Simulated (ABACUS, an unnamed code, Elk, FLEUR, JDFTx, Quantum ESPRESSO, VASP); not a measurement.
# GaP: equilibrium volume by level of theory

```
CELL_PARAMETERS angstrom
0.00000 2.72525 2.72525
2.72525 0.00000 2.72525
2.72525 2.72525 0.00000
ATOMIC_POSITIONS crystal
Ga 0.00000 0.00000 0.00000
P 0.75000 0.75000 0.75000
```

```tsv
rung	level	program and potentials	cutoff (eV)	k mesh	smearing	task	equilibrium volume (Å³/atom)	miss	notes
LDA	LDA	Elk, all-electron APW+lo, large basis	-	8 × 8 × 8	fermi-dirac 0.05	equation of state	19.60	-3.2 %	-
LDA	LDA	JDFTx, PseudoDojo-SR-LDA-0.4.1-standard	1088	8 × 8 × 8	fermi-dirac 0.05	equation of state	19.55	-3.4 %	-
GGA	B86bPBE	ABACUS, GBRV ultrasoft 1.5 PBE, plane waves	544	6 × 6 × 6	fermi-dirac 0.05	equation of state	21.02	+3.9 %	potentials made for PBE; fit through 4 volumes
GGA	BLYP	VASP, PBE PAW files Ga_d, P, 600 eV	600	8 × 8 × 8	fermi-dirac 0.05	relaxation of cell and atoms	21.96	+8.5 %	potentials made for PBE
GGA	OLYP	ABACUS, PseudoDojo NC SR 0.4.1 PBE standard, plane waves	1102	6 × 6 × 6	fermi-dirac 0.05	relaxation of cell and atoms	21.25	+5.0 %	potentials made for PBE
GGA	PBE	ABACUS, SPMS ONCV 1.0 PBE, plane waves	1102	6 × 6 × 6	fermi-dirac 0.05	equation of state	20.92	+3.4 %	fit through 4 volumes
GGA	PBE	FLEUR, all-electron, FLAPW	-	8 × 8 × 8	fermi-dirac 0.05	equation of state	20.86	+3.1 %	-
GGA + dispersion	PBE+D4	unnamed code, all-electron LAPW, scalar-relativistic	-	8 × 8 × 8	fermi-dirac 0.05	relaxation of cell and atoms	20.04	-1.0 %	-
GGA	PBEsol	unnamed code, all-electron LAPW, scalar-relativistic	-	8 × 8 × 8	fermi-dirac 0.05	relaxation of cell and atoms	20.10	-0.7 %	-
GGA	PBEsol	VASP, PBE PAW files Ga_d, P, 600 eV	600	8 × 8 × 8	fermi-dirac 0.05	relaxation of cell and atoms	20.09	-0.7 %	potentials made for PBE
GGA + dispersion	RPBE+D3(BJ)	VASP, PBE PAW files Ga_d, P, 600 eV	600	8 × 8 × 8	fermi-dirac 0.05	relaxation of cell and atoms	18.55	-8.3 %	potentials made for PBE
GGA	WC	FLEUR, all-electron, FLAPW	-	8 × 8 × 8	fermi-dirac 0.05	equation of state	20.11	-0.6 %	fit through 5 volumes
GGA + dispersion	revPBE+D3(zero damping)	Elk, all-electron APW+lo, large basis	-	6 × 6 × 6	fermi-dirac 0.05	equation of state	20.45	+1.0 %	-
non-local van der Waals functional	PBE+rVV10	VASP, PBE PAW files Ga_d, P, 600 eV	600	8 × 8 × 8	fermi-dirac 0.05	relaxation of cell and atoms	20.61	+1.8 %	-
non-local van der Waals functional	PBEsol+rVV10	VASP, PBE PAW files Ga_d, P, 600 eV	600	8 × 8 × 8	fermi-dirac 0.05	relaxation of cell and atoms	20.00	-1.2 %	potentials made for PBE
non-local van der Waals functional	optPBE-vdW	VASP, PBE PAW files Ga_d, P, 600 eV	600	8 × 8 × 8	fermi-dirac 0.05	relaxation of cell and atoms	21.07	+4.1 %	potentials made for PBE
non-local van der Waals functional	rev-vdW-DF2	Quantum ESPRESSO, PseudoDojo 0.4.1 SR PBE standard	1088	8 × 8 × 8	fermi-dirac 0.05	equation of state	20.53	+1.4 %	potentials made for PBE
non-local van der Waals functional	vdW-DF3-opt1	Quantum ESPRESSO, PseudoDojo 0.4.1 SR PBE standard	1088	8 × 8 × 8	fermi-dirac 0.05	equation of state	20.27	+0.1 %	potentials made for PBE
```

All rows: no spin polarisation. Smearing widths are in eV. Meshes differ between rows, which moves values too. Meshes are those of the run's cell of 2 atoms unless a note names another. Relaxations start from the cell shown or near it and stop with a little pressure left. Misses use the values as printed. Runs on faulty files, with rough fits or with known faults for this quantity aren't shown. No row holds spin-orbit coupling.

By rung: LDA 19.55 to 19.60; GGA 20.09 to 21.96; GGA + dispersion 18.55 to 20.45; non-local van der Waals functional 20.00 to 21.07 (Å³/atom). Measured: 20.24 Å³/atom (pmc:10995952, doi:10.1021/acs.cgd.3c01337). Closest is vdW-DF3-opt1 (+0.1 %), and PBE misses by +3.1 % to +3.4 % on plain settings. The runs are for a static lattice, while measurements hold temperature and zero-point motion.

The volume of GaP depends mainly on how strongly the functional rewards density gradients. LDA overbinds and contracts the lattice, while PBE overcorrects, because its stronger exchange enhancement favours the more inhomogeneous density of stretched bonds. PBEsol and WC soften that gradient dependence and come within 1 % of experiment; BLYP, whose correlation part doesn't recover the uniform electron gas, expands the lattice most.

GaP is held together by polar covalent sp³ bonds, so dispersion adjusts the volume rather than providing the cohesion. Added to PBE it offsets part or all of the expansion, but RPBE+D3(BJ) falls even below LDA, although RPBE alone is known to give large volumes. The pairwise term probably overbinds here, since its damping leaves appreciable attraction at short and medium range and it lacks explicit metallic or covalent screening.

The close match of vdW-DF3-opt1 therefore doesn't show that non-local correlation is essential, as PBEsol and WC do nearly as well without it. Nor does a good volume imply a good band gap.

Time and hardware: of the runs behind this (inputs of 2 atoms), PBEsol cell relaxation in the unnamed code, 25 s on one thread. The hosts were shared, so the times are rough. The unnamed code was a development build. The version of Quantum ESPRESSO was 7.5.
